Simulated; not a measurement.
AlAgTe2, a database entry at a rescaled volume

```
CELL_PARAMETERS angstrom
0.00000 6.31591 0.00000
6.31591 0.00000 0.00000
3.15796 3.15796 -5.93371
ATOMIC_POSITIONS crystal
Al 0.50000 0.50000 0.00000
Al 0.25000 0.75000 0.50000
Ag 0.00000 0.00000 0.00000
Ag 0.75000 0.25000 0.50000
Te 0.37500 0.38500 0.75000
Te 0.61500 0.12500 0.25000
Te 0.87500 0.86500 0.75000
Te 0.13500 0.62500 0.25000
```

Level: PBE, no spin polarisation; 420 eV; 5×5×5 Γ-centred mesh; fermi-dirac occupations (width 0.1 eV); the program, fixed geometry.

Is the cell too large or too small?

The pressure is 2.8 GPa (compression positive), so with the atoms held at these fractions the cell would first expand.

Is there a gap, and of what kind?

The gap is 1.12 eV, direct at the points sampled.

Which atom feels the largest force, and which way?

The largest is on Te5 (and as large on other atoms): 0.47 eV/Å, components (0.47, 0.00, 0.00). It makes 55° with the line to a nearest neighbour, Al2 at 2.64 Å.

How is the charge shared?

Bader charges in e: Al +1.85, Ag +0.06, Te -0.96. In the mean Al gives up most and Te takes most.

Origin: a database entry at a rescaled volume. Caveats: no spin-orbit coupling, which can shift this gap by tenths of an eV.

Timing: the run behind this (8 atoms in its input) took 3.2 min of wall time on one thread (processor not recorded). The program was a development build.
